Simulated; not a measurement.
A run of the program is set up as follows.

The input input:

```
crystal:
  lattice:
    - [0.0, 2.8515, 2.8515]
    - [2.8515, 0.0, 2.8515]
    - [2.8515, 2.8515, 0.0]
  atoms:
    - { symbol: "Y", position: [0.5, 0.5, 0.5] }
    - { symbol: Se, position: [0.0, 0.0, 0.0] }
hamiltonian:
  xc: { exchange: pbe, correlation: pbe, exx: { coeff: 0.15, omega: 0.2 } }
  pseudopotentials: { kind: paw }
kpoints:
  mp_grid: { grid: [4, 4, 4] }
scf:
  occupations: { method: fermi_dirac, width: 0.05 }
output:
  forces: true
  stress: true
  eigenvalues: true
  write_density: true
  write_potential: true
  elf: true
  volumetric_format: npy
```

(1) Estimate the pressure.

(2) Estimate the band gap on the k mesh.

Results:

(1) 2.2 GPa.

(2) none (metal or under the smearing width).

Caveat: the k mesh is coarse (spacing up to 0.48 Å⁻¹), so the values aren't converged, least of all with exact exchange; the PAW data sets come from PBE, with cores solved anew for the run's functional, which leaves a small shift of forces and pressure; the thresholds are loose for stress.

A run of the calculation behind this (2 atoms in its input) took 5.9 s on 2 threads of Intel Xeon 6975P-C (Granite Rapids), with a peak memory of 0.76 GiB. The host was shared, and the program was a development build.
